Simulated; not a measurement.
Input and command of a calculation (plane waves; scalar-relativistic PAW potentials unless the input names others):

```yaml
crystal:
  lattice:
    - [3.952951199, 0.0, 0.0]
    - [0.0, 4.0387404748, 0.0]
    - [0.0, 0.0, 24.9294267986]
  atoms:
    - { symbol: Ti, position: [0.5, 0.0, 0.3409625126] }
    - { symbol: Al, position: [0.0, 0.5, 0.3409625126] }
    - { symbol: Ti, position: [0.0, 0.0, 0.4202453463] }
    - { symbol: Al, position: [0.5, 0.5, 0.4202453463] }
    - { symbol: Ti, position: [0.5, 0.0, 0.4989077277] }
    - { symbol: Al, position: [0.0, 0.5, 0.5005150143] }
    - { symbol: Ti, position: [0.0, 0.0, 0.5755352546] }
    - { symbol: Al, position: [0.5, 0.5, 0.5780257623] }
    - { symbol: S, position: [1.0, 0.5, 0.6830965643] }
basis:
  ecutwfc: 420
kpoints:
  mp_grid: { grid: [7, 7, 1] }
hamiltonian:
  xc: pbesol
scf:
  occupations: { method: gaussian, width: 0.1 }
  convergence: { dr2_threshold: 1.0e-14 }
  max_iter: 80
output:
  forces: true
  eigenvalues: true
  stress: true
efield:
  axis: 3
  dipole_correction: true
  ramp_width: 0.04
```

```bash
dft run input.yaml --threads 1 --pin off --max-ram 2560MiB --backend cpu --events-out ev --progress --plain --runs-dir out
```

Abridged log:
```
Basis set: ecut = 420 eV, 7815 PW (Γ), exchange–correlation on 54×54×360 points (8 copies of the dense FFT grid, shifted against one another)
Bands: 42, of which v1, the nominal top of the filled ones, is band 33 counted from 1 (32 counted from 0)
Symmetry: 4 space group operations
k-points: 16 of 49
SCF iter   1: F=—  HF=-12877.770801 eV  |F-HF|=—  |Δ(HF+E_count)|=         —  Δρ=8.82e-3  dr2=3.42e0  ethr=1.77e-3  p=-0.210 e·Å  D=-9.55e-2 V/Å  ΔV_dip=2.38 eV  dr2_dipole=7.24e-1  V_vac-E_F(+/−)=6.69/4.31 eV  ⟨swp⟩=7.6  Hψ=3151  notcnv=0
efield: sawtooth ramp at fractional position 0.9920 (placed from the atoms, in the widest stretch of the axis that holds none; the zero of the levels goes with the place), width 0.0400; the density the first Hamiltonian is built on has a dipole p = -0.210 e·Å; the dipole correction subtracts the counter field D = -9.55e-2 V/Å, which shifts the + side's vacuum level by +2.38 eV against the − side's; the planar-averaged density in the ramp window peaks in size at 3.7e-6 e/Å³
SCF iter   2: F=—  HF=-12877.704756 eV  |F-HF|=—  |Δ(HF+E_count)|=   6.60e-2  Δρ=4.39e-3  dr2=4.26e-1  ethr=1.77e-3  p=-0.211 e·Å  D=-9.58e-2 V/Å  ΔV_dip=2.39 eV  dr2_dipole=1.83e-2  V_vac-E_F(+/−)=6.41/4.02 eV  ⟨swp⟩=2.1  Hψ=896  notcnv=0  defer=30
SCF iter   3: F=—  HF=-12877.690607 eV  |F-HF|=—  |Δ(HF+E_count)|=   1.41e-2  Δρ=9.01e-4  dr2=1.68e-2  ethr=6.45e-4  p=-0.217 e·Å  D=-9.88e-2 V/Å  ΔV_dip=2.46 eV  dr2_dipole=4.46e-3  V_vac-E_F(+/−)=6.51/4.05 eV  ⟨swp⟩=2.0  Hψ=729  notcnv=0  defer=30
SCF iter   4: F=—  HF=-12877.690266 eV  |F-HF|=—  |Δ(HF+E_count)|=   3.41e-4  Δρ=2.79e-4  dr2=1.67e-3  ethr=2.54e-5  p=-0.218 e·Å  D=-9.90e-2 V/Å  ΔV_dip=2.47 eV  dr2_dipole=3.40e-4  V_vac-E_F(+/−)=6.50/4.04 eV  ⟨swp⟩=2.0  Hψ=900  notcnv=0  defer=30
SCF iter   5: F=—  HF=-12877.690224 eV  |F-HF|=—  |Δ(HF+E_count)|=   4.21e-5  Δρ=7.42e-5  dr2=6.04e-5  ethr=2.53e-6  p=-0.218 e·Å  D=-9.92e-2 V/Å  ΔV_dip=2.47 eV  dr2_dipole=1.50e-5  V_vac-E_F(+/−)=6.50/4.03 eV  ⟨swp⟩=1.7  Hψ=674  notcnv=0  defer=30
SCF iter   6: F=—  HF=-12877.690474 eV  |F-HF|=—  |Δ(HF+E_count)|=   2.49e-4  Δρ=4.50e-5  dr2=2.52e-5  ethr=9.15e-8  p=-0.218 e·Å  D=-9.92e-2 V/Å  ΔV_dip=2.47 eV  dr2_dipole=2.84e-6  V_vac-E_F(+/−)=6.50/4.03 eV  ⟨swp⟩=2.8  Hψ=967  notcnv=0  defer=30
SCF iter   7: F=—  HF=-12877.690473 eV  |F-HF|=—  |Δ(HF+E_count)|=   7.81e-7  Δρ=1.14e-5  dr2=2.77e-6  ethr=3.82e-8  p=-0.218 e·Å  D=-9.92e-2 V/Å  ΔV_dip=2.47 eV  dr2_dipole=2.32e-7  V_vac-E_F(+/−)=6.51/4.03 eV  ⟨swp⟩=2.0  Hψ=774  notcnv=0  defer=30
SCF iter   8: F=—  HF=-12877.690584 eV  |F-HF|=—  |Δ(HF+E_count)|=   1.11e-4  Δρ=3.80e-6  dr2=8.81e-8  ethr=4.20e-9  p=-0.218 e·Å  D=-9.92e-2 V/Å  ΔV_dip=2.47 eV  dr2_dipole=3.80e-9  V_vac-E_F(+/−)=6.51/4.03 eV  ⟨swp⟩=2.0  Hψ=905  notcnv=0  defer=30
SCF iter   9: F=—  HF=-12877.690584 eV  |F-HF|=—  |Δ(HF+E_count)|=   2.51e-8  Δρ=9.14e-7  dr2=6.46e-9  ethr=1.33e-10  p=-0.218 e·Å  D=-9.92e-2 V/Å  ΔV_dip=2.47 eV  dr2_dipole=3.28e-12  V_vac-E_F(+/−)=6.51/4.03 eV  ⟨swp⟩=2.6  Hψ=1149  notcnv=0  defer=30
SCF iter  10: F=—  HF=-12877.690584 eV  |F-HF|=—  |Δ(HF+E_count)|=   1.12e-8  Δρ=3.64e-7  dr2=2.51e-9  ethr=9.79e-12  p=-0.218 e·Å  D=-9.92e-2 V/Å  ΔV_dip=2.47 eV  dr2_dipole=1.07e-9  V_vac-E_F(+/−)=6.51/4.03 eV  ⟨swp⟩=2.1  Hψ=937  notcnv=0  defer=30
SCF iter  11: F=—  HF=-12877.690584 eV  |F-HF|=—  |Δ(HF+E_count)|=   1.91e-9  Δρ=1.16e-7  dr2=1.49e-10  ethr=3.80e-12  p=-0.218 e·Å  D=-9.92e-2 V/Å  ΔV_dip=2.47 eV  dr2_dipole=1.51e-12  V_vac-E_F(+/−)=6.51/4.03 eV  ⟨swp⟩=1.2  Hψ=682  notcnv=0  defer=30
SCF iter  12: F=—  HF=-12877.690584 eV  |F-HF|=—  |Δ(HF+E_count)|=  1.98e-10  Δρ=2.84e-8  dr2=4.50e-12  ethr=2.26e-13 (applied; sched 1.00e-12) p=-0.218 e·Å  D=-9.92e-2 V/Å  ΔV_dip=2.47 eV  dr2_dipole=2.67e-15  V_vac-E_F(+/−)=6.51/4.03 eV  ⟨swp⟩=2.4  Hψ=1083  notcnv=0  defer=30
SCF iter  13: F=—  HF=-12877.690584 eV  |F-HF|=—  |Δ(HF+E_count)|=  4.55e-11  Δρ=1.04e-8  dr2=8.31e-13  ethr=6.81e-15 (applied; sched 1.00e-12) p=-0.218 e·Å  D=-9.92e-2 V/Å  ΔV_dip=2.47 eV  dr2_dipole=4.22e-14  V_vac-E_F(+/−)=6.51/4.03 eV  ⟨swp⟩=2.9  Hψ=1276  notcnv=0  defer=30
SCF iter  14: F=—  HF=-12877.690584 eV  |F-HF|=—  |Δ(HF+E_count)|=  2.55e-11  Δρ=2.22e-9  dr2=5.84e-14  ethr=1.26e-15 (applied; sched 1.00e-12) p=-0.218 e·Å  D=-9.92e-2 V/Å  ΔV_dip=2.47 eV  dr2_dipole=1.00e-14  V_vac-E_F(+/−)=6.51/4.03 eV  ⟨swp⟩=2.7  Hψ=1114  notcnv=0  defer=30
SCF iter  15: F=—  HF=-12877.690584 eV  |F-HF|=—  |Δ(HF+E_count)|=  2.55e-11  Δρ=8.33e-10  dr2=1.11e-14  ethr=1.00e-12  p=-0.218 e·Å  D=-9.92e-2 V/Å  ΔV_dip=2.47 eV  dr2_dipole=4.09e-15  V_vac-E_F(+/−)=6.51/4.03 eV  ⟨swp⟩=13.9  Hψ=2478  notcnv=0
SCF iter  16: F=-12877.690584 eV  HF=-12877.690584 eV  |F-HF|=1.82e-12  |Δ(HF+E_count)|=  2.18e-11  Δρ=1.99e-10  dr2=1.87e-16  ethr=1.00e-12  p=-0.218 e·Å  D=-9.92e-2 V/Å  ΔV_dip=2.47 eV  dr2_dipole=8.06e-20  V_vac-E_F(+/−)=6.51/4.03 eV  ⟨swp⟩=3.9  Hψ=1620  notcnv=0
SCF 1 converged in 16 iterations: F = -12877.690584 eV  dr2 = 1.87e-16
SCF converged after 16 iterations
Free energy (F): -12877.690584 eV
Harris-Foulkes:  -12877.690584 eV  (|F-HF|=1.82e-12)
Internal energy: -12877.645078 eV  (E = F + TS)
E sigma→0 (E₀):  -12877.667831 eV
Entropy (-TS):   -0.045506 eV (-5.056 meV/atom)
Fermi energy:    0.518405 eV
Dipole field:    D = -0.099243 V/Å  (p = -0.218281 e·Å, saw-weighted, corrected)
Work function:   Φ+ = 6.5058 eV   Φ− = 4.0317 eV
Levels:          The Fermi level and band energies are counted from a zero that moves with the ramp; work functions are not
--- Forces (eV/Å), atoms counted from 1 ---
  atom   1  Ti     0.00000000     0.00000000     0.45455952
  atom   2  Al     0.00000000     0.00000000     0.05812699
  atom   3  Ti     0.00000000     0.00000000    -0.07054872
  atom   4  Al     0.00000000     0.00000000    -0.39004594
  atom   5  Ti     0.00000000     0.00000000     0.27851751
  atom   6  Al     0.00000000     0.00000000    -0.15151262
  atom   7  Ti     0.00000000     0.00000000     2.06090146
  atom   8  Al     0.00000000     0.00000000     1.18363034
  atom   9  S      0.00000000     0.00000000    -3.42362952
--- Stress (GPa, compression-positive) ---
       -2.153226       0.000000       0.000000
        0.000000      -1.618622       0.000000
        0.000000       0.000000      -4.255208
  P = ⅓ Tr σ = -2.6757 GPa (-26.757 kbar)
```

One setting here is needlessly strict: a threshold far tighter than needed (scf.convergence.dr2_threshold: not typed → 1e-14). It leaves the result as it was and can only cost iterations: the run converged in 16 SCF iterations (reference: 8) with an energy at zero smearing within 0.01 meV/atom of the reference's, pressure -2.68 GPa (averaged over a cell that holds vacuum), largest force 3.424 eV/Å, no gap on the mesh. A reference run from the same start on usual settings converged with pressure -2.68 GPa (averaged over a cell that holds vacuum), largest force 3.424 eV/Å, no gap on the mesh.

The run took 29 s on 1 thread of AMD EPYC 7R43 64-Core Processor (Zen 3), on a shared host, peak memory 0.62 GiB.